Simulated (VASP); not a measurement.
# SiO2 (R32) in VASP: further runs

One crystal, SiO2, is run at these levels: r2SCAN; tasks: equation of state.

Program: VASP 6.6.1. These are calculated values, not measurements. Logs are shortened: lines on timing, memory, paths and dates and some standing lists are left out, and cuts for length are marked.

### Step 1. The crystal as given

The structure is trigonal, space group R32 (No. 155). Conventional cell: a = 7.949 Å, b = 7.949 Å, c = 7.856 Å, α = 90.00°, β = 90.00°, γ = 120.00°. Around Si (site symmetry 2) lie 4 O at 1.61 to 1.62 Å. Around O (site symmetry 2) lie 2 Si at 1.61 Å. Around O (site symmetry 2) lie 2 Si at 1.62 Å.

The cell comes from a database or a generator and needn't be the stable form of this composition.

### Step 2. Equation of state, r2SCAN, 15.29 Å³/atom (a relaxed cell with its volume scaled by 0.96)

File INCAR:

```
PREC     = Accurate       # precision mode
ENCUT    = 520            # plane-wave cutoff, eV
EDIFF    = 1E-6           # SCF threshold, eV
ISMEAR   = 0              # smearing method
SIGMA    = 0.02           # smearing width, eV
LREAL    = False          # projectors in reciprocal space
LASPH    = True           # aspherical terms in the spheres
NELM     = 100            # most SCF steps
ALGO     = Normal         # electronic algorithm
ISIF     = 2              # what is computed and relaxed
LWAVE    = False          # write WAVECAR
LCHARG   = False          # write CHGCAR
METAGGA  = R2SCAN         # meta-GGA
LMIXTAU  = True         
KPAR     = 4
```

File KPOINTS:

```
regular mesh
0
Gamma
  4 4 4
```

File POSCAR:

```
SiO2                                    
1.0
    3.9208721678      2.2637166015      2.5831915616
   -3.9208721678      2.2637166015      2.5831915616
   -0.0000000000     -4.5274332031      2.5831915616
  Si              O             
     3     6
Direct
     0.2843184821060499    0.5000000000000000    0.7156815178939501
     0.5000000000000000    0.7156815178939501    0.2843184821060499
     0.7156815178939501    0.2843184821060499    0.5000000000000000
     0.3336137771697298    0.6663862228302700    0.0000000000000000
     0.6663862228302700    1.0000000000000000    0.3336137771697298
     0.0000000000000000    0.3336137771697298    0.6663862228302700
     0.6905515596234847    0.5000000000000000    0.3094484403765153
     0.5000000000000000    0.3094484403765153    0.6905515596234847
     0.3094484403765153    0.6905515596234847    0.5000000000000000
```

Potentials or basis: VASP PAW PBE potentials, release 64 (Si, O).

The run is started by

```sh
cat potpaw_PBE.64/Si/POTCAR potpaw_PBE.64/O/POTCAR > POTCAR
mpirun -np 4 vasp_std > vasp.out
```

OUTCAR:

```text
PREC = Accurate
   ENCUT = 520
   EDIFF = 1E-6
   ISMEAR = 0
   LREAL = False
   LASPH = True
   NELM = 100
   ISIF = 2
   METAGGA = R2SCAN

 ion  position               nearest neighbor table
   1  0.284  0.500  0.716-   6 1.59   4 1.59   9 1.60   8 1.60   2 2.93   3 2.93   3 3.04   2 3.04

   2  0.500  0.716  0.284-   5 1.59   4 1.59   9 1.60   7 1.60   1 2.93   3 2.93   3 3.04   1 3.04

   3  0.716  0.284  0.500-   5 1.59   6 1.59   7 1.60   8 1.60   1 2.93   2 2.93   1 3.04   2 3.04

   4  0.334  0.666  0.000-   1 1.59   2 1.59
   5  0.666  0.000  0.334-   2 1.59   3 1.59
   6  0.000  0.334  0.666-   1 1.59   3 1.59
   7  0.691  0.500  0.309-   3 1.60   2 1.60
   8  0.500  0.309  0.691-   3 1.60   1 1.60
   9  0.309  0.691  0.500-   1 1.60   2 1.60

  LATTYP: Found a trigonal (rhomboedric) cell.
 ALAT       =     5.2125358562
 COS(alpha) =    -0.1316112366

  Lattice vectors:

 A1 = (   3.9208721678,   2.2637166015,   2.5831915616)
 A2 = (  -3.9208721678,   2.2637166015,   2.5831915616)
 A3 = (   0.0000000000,  -4.5274332031,   2.5831915616)

Analysis of symmetry for initial positions (statically):
=====================================================================
 Subroutine PRICEL returns:
 Original cell was already a primitive cell.

 Routine SETGRP: Setting up the symmetry group for a
 trigonal (rhombohedral) supercell.

 Subroutine GETGRP returns: Found  6 space group operations
 (whereof  6 operations were pure point group operations)
 out of a pool of 12 trial point group operations.

The static configuration has the point symmetry D_3 .

Analysis of symmetry for dynamics (positions and initial velocities):
=====================================================================
 Subroutine PRICEL returns:
 Original cell was already a primitive cell.

 Routine SETGRP: Setting up the symmetry group for a
 trigonal (rhombohedral) supercell.

 Subroutine GETGRP returns: Found  6 space group operations
 (whereof  6 operations were pure point group operations)
 out of a pool of 12 trial point group operations.

The dynamic configuration has the point symmetry D_3 .

 Subroutine INISYM returns: Found  6 space group operations
 (whereof  6 operations are pure point group operations),
 and found     1 'primitive' translations

----------------------------------------------------------------------------------------
[... 102 lines left out ...]
   ISYM   =      2    0-nonsym 1-usesym 2-fastsym
   POTIM  = 0.5000    time-step for ionic-motion
   TEBEG  =    0.0;   TEEND  =   0.0 temperature during run
   PSTRESS=    0.0 pullay stress
   NELECT =      48.0000    total number of electrons
   NUPDOWN=      -1.0000    fix difference up-down
   EMIN   =  10.00;   EMAX   =-10.00  energy-range for DOS
   EFERMI =   0.00;   METHOD = LEGACY
   ISMEAR =     0;   SIGMA  =   0.02  broadening in eV -4-tet -1-fermi 0-gaus
   EFERMI_NEDOS =   21; number of points for ismear=-14 and -15
   IALGO  =     38    algorithm
   IMIX   =      4    mixing-type and parameters
     AMIX     =   0.40;   BMIX     =  1.00
     AMIX_MAG =   1.60;   BMIX_MAG =  1.00
  volume/ion in A,a.u.               =      15.29       103.15
  Fermi-wavevector in a.u.,A,eV,Ry     =   1.152527  2.177960 18.072865  1.328318
  Thomas-Fermi vector in A             =   2.289177
   LORBIT       =      0    0 simple, 1 ext, 2 COOP (PROOUT), +10 PAW based schemes
   METAGGA = R2SCAN    functional components
   LHFCALC =     F    Hartree Fock is set to
   AEXX    =    0.0000 exact exchange contribution
   IVDW    =     0    specifies the selected vdW correction
   LEPSILON=     F    determine dielectric tensor
   LRPA    =     F    only Hartree local field effects (RPA)
 non-spin polarized calculation
 Gauss-broadening in eV      SIGMA  =   0.02
  energy-cutoff  :      520.00
  volume of cell :      137.57
 maximum number of plane-waves:      3729
 NGX is ok and might be reduce to    40
   NGX = 19   NGY = 19   NGZ = 19

 number of electron      48.0000019 magnetization

 Free energy of the ion-electron system (eV)
  ---------------------------------------------------
  ext. energy  EPLUGINS =         0.00000000
  ---------------------------------------------------
  free energy    TOTEN  =       -88.93159290 eV

  energy without entropy =      -88.93159290  energy(sigma->0) =      -88.93159290

 E-fermi :  -0.9134     XC(G=0):  -8.3263

 val. band max:       -1.0115516465   @ k =   0.0000   0.0000   0.0000
 cond. band min:       5.5176818193   @ k =   0.0000   0.0000   0.0000
 fundamental gap:      6.5292334658
 Fermi energy:        -0.9134183709

 k-point     1 :       0.0000    0.0000    0.0000
  band No.  band energies     occupation
      1     -21.5802      2.00000
      2     -19.9344      2.00000
      3     -19.9344      2.00000
      4     -19.5143      2.00000
      5     -19.3543      2.00000
      6     -19.3543      2.00000
[... 405 lines left out ...]
     28       9.8423      0.00000
     29      10.2700      0.00000

------------------------ aborting loop because EDIFF is reached ----------------------------------------

  FORCE on cell =-STRESS in cart. coord.  units (eV):
  Direction    XX          YY          ZZ          XY          YZ          ZX
  --------------------------------------------------------------------------------------
  -------------------------------------------------------------------------------------
  Total        6.0147936      6.0147936      6.4484529      0.0000000     -0.0000000      0.0000000
  in kB       70.0517051     70.0517051     75.1023479      0.0000000     -0.0000000      0.0000000
  external PRESSURE =      71.7352527 kB  Pullay stress =       0.0000000 kB

 VOLUME and BASIS-vectors are now :
 -----------------------------------------------------------------------------
  energy-cutoff  :      520.00
  volume of cell :      137.57
      direct lattice vectors                 reciprocal lattice vectors
     3.920872168  2.263716602  2.583191562     0.127522648  0.073625235  0.129039340
    -3.920872168  2.263716602  2.583191562    -0.127522648  0.073625235  0.129039340
     0.000000000 -4.527433203  2.583191562     0.000000000 -0.147250470  0.129039340

 POSITION                                       TOTAL-FORCE (eV/Angst)
 -----------------------------------------------------------------------------------
     -0.84566     -1.46473      3.87479        -0.055902     -0.096826     -0.000000
     -0.84566      1.46473      3.87479        -0.055902      0.096826     -0.000000
      1.69132     -0.00000      3.87479         0.111805     -0.000000     -0.000000
     -1.30476      2.26372      2.58319        -0.461692     -0.000000      0.000000
      2.61282     -0.00190      2.58319         0.230846      0.399837     -0.000000
     -1.30806     -2.26181      2.58319         0.230846     -0.399837     -0.000000
      0.74713      1.29406      3.87479         0.308360      0.534095     -0.000000
      0.74713     -1.29406      3.87479         0.308360     -0.534095     -0.000000
     -1.49426     -0.00000      3.87479        -0.616720     -0.000000      0.000000
 -----------------------------------------------------------------------------------
    total drift:                                0.000000      0.000000     -0.000000

  FREE ENERGIE OF THE ION-ELECTRON SYSTEM (eV)
  ---------------------------------------------------
  free  energy   TOTEN  =       -88.9315929016 eV

  energy  without entropy=      -88.9315929016  energy(sigma->0) =      -88.93159290
```

It took 82 s on 4 MPI ranks of Intel Xeon Platinum 8259CL at 2.50GHz (Skylake/Cascade Lake), shared host; peak memory 0.27 GiB.

What came out:

| Property | Result |
| --- | --- |
| Free energy | -88.9316 eV |
| Pressure | 7.2 GPa |
| Largest force | 0.617 eV/Å |
| Band gap on the k mesh | 6.53 eV, direct |

Caveat: the PAW data sets were made with another functional, which shifts forces and pressure a little.

### Step 3. Equation of state, r2SCAN, 15.60 Å³/atom (a relaxed cell with its volume scaled by 0.98)

INCAR is that of step 2.

KPOINTS is that of step 2.

Edit POSCAR of step 2 so:

```diff
@@ -2,5 +2,5 @@
 1.0
-    3.9208721678      2.2637166015      2.5831915616
-   -3.9208721678      2.2637166015      2.5831915616
-   -0.0000000000     -4.5274332031      2.5831915616
+    3.9479135200      2.2793289335      2.6010072388
+   -3.9479135200      2.2793289335      2.6010072388
+   -0.0000000000     -4.5586578670      2.6010072388
   Si              O
```

Potentials or basis: VASP PAW PBE potentials, release 64 (Si, O).

The run is started by

```sh
cat potpaw_PBE.64/Si/POTCAR potpaw_PBE.64/O/POTCAR > POTCAR
mpirun -np 4 vasp_std > vasp.out
```

Wall time 75 s (4 MPI ranks of Intel Xeon Platinum 8259CL at 2.50GHz (Skylake/Cascade Lake), shared host); peak memory 0.27 GiB.

It converged, with:

- Free energy: -89.0305 eV
- Pressure: 3.5 GPa
- Largest force: 0.301 eV/Å
- Band gap on the k mesh: 6.45 eV, direct

Caveat: the PAW data sets were made with another functional, which shifts forces and pressure a little.

### Step 4. Equation of state, r2SCAN, 15.92 Å³/atom

INCAR is that of step 3.

KPOINTS is that of step 3.

Edit POSCAR of step 3 so:

```diff
@@ -2,5 +2,5 @@
 1.0
-    3.9479135200      2.2793289335      2.6010072388
-   -3.9479135200      2.2793289335      2.6010072388
-   -0.0000000000     -4.5586578670      2.6010072388
+    3.9745894205      2.2947302719      2.6185821451
+   -3.9745894205      2.2947302719      2.6185821451
+   -0.0000000000     -4.5894605437      2.6185821451
   Si              O
```

The run is started by

```sh
cat potpaw_PBE.64/Si/POTCAR potpaw_PBE.64/O/POTCAR > POTCAR
mpirun -np 4 vasp_std > vasp.out
```

It took 80 s on 4 MPI ranks of Intel Xeon Platinum 8259CL at 2.50GHz (Skylake/Cascade Lake), shared host; peak memory 0.27 GiB.

It converged, with:

```yaml
Free_energy: -89.0667 eV
Pressure: 0.2 GPa
Largest_force: 0.011 eV/Å
Band_gap_on_the_k_mesh: 6.37 eV, direct
```

Caveat: the PAW data sets were made with another functional, which shifts forces and pressure a little.

### Step 5. Equation of state, r2SCAN, 16.24 Å³/atom (a relaxed cell with its volume scaled by 1.02)

INCAR is that of step 4.

KPOINTS is that of step 4.

Edit POSCAR of step 4 so:

```diff
@@ -2,5 +2,5 @@
 1.0
-    3.9745894205      2.2947302719      2.6185821451
-   -3.9745894205      2.2947302719      2.6185821451
-   -0.0000000000     -4.5894605437      2.6185821451
+    4.0009119719      2.3099276040      2.6359242541
+   -4.0009119719      2.3099276040      2.6359242541
+   -0.0000000000     -4.6198552080      2.6359242541
   Si              O
```

The run is started by

```sh
cat potpaw_PBE.64/Si/POTCAR potpaw_PBE.64/O/POTCAR > POTCAR
mpirun -np 4 vasp_std > vasp.out
```

Wall time 76 s (4 MPI ranks of Intel Xeon Platinum 8259CL at 2.50GHz (Skylake/Cascade Lake), shared host); peak memory 0.27 GiB.

It converged, with:

* Free energy: -89.0465 eV
* Pressure: -2.8 GPa
* Largest force: 0.258 eV/Å
* Band gap on the k mesh: 6.28 eV, direct

Caveat: the PAW data sets were made with another functional, which shifts forces and pressure a little.

### Step 6. Equation of state, r2SCAN, 16.56 Å³/atom (a relaxed cell with its volume scaled by 1.04)

INCAR is that of step 5.

KPOINTS is that of step 5.

Edit POSCAR of step 5 so:

```diff
@@ -2,5 +2,5 @@
 1.0
-    4.0009119719      2.3099276040      2.6359242541
-   -4.0009119719      2.3099276040      2.6359242541
-   -0.0000000000     -4.6198552080      2.6359242541
+    4.0268926477      2.3249275542      2.6530411250
+   -4.0268926477      2.3249275542      2.6530411250
+   -0.0000000000     -4.6498551084      2.6530411250
   Si              O
```

Potentials or basis: VASP PAW PBE potentials, release 64 (Si, O).

The run is started by

```sh
cat potpaw_PBE.64/Si/POTCAR potpaw_PBE.64/O/POTCAR > POTCAR
mpirun -np 4 vasp_std > vasp.out
```

Run time: 75 s. Hardware: 4 MPI ranks of Intel Xeon Platinum 8259CL at 2.50GHz (Skylake/Cascade Lake), shared host; peak memory 0.27 GiB.

Results (log left out):

- Free energy: -88.9751 eV
- Pressure: -5.5 GPa
- Largest force: 0.505 eV/Å
- Band gap on the k mesh: 6.19 eV, direct

Caveat: the PAW data sets were made with another functional, which shifts forces and pressure a little.

### Step 7. Equation of state, r2SCAN

No new run: the results of the series are fitted here.

Results:

```
Equilibrium volume                        : 15.96 Å³/atom
Bulk modulus at fixed shape and positions : 156 GPa
Pressure derivative of the bulk modulus   : 4.1 (rough: it moves with the points fitted)
```

Energy against volume, from the lowest point:
| volume (Å³/atom) | energy (meV/atom) |
| --- | --- |
| 15.285 | 15.01 |
| 15.604 | 4.02 |
| 15.922 | 0.00 |
| 16.240 | 2.24 |
| 16.559 | 10.17 |

Caveat: the cell was scaled at fixed shape and fractional positions, which overstates the stiffness of a crystal with free parameters, most of all of layers and chains; the PAW data sets were made with another functional, which shifts forces and pressure a little.
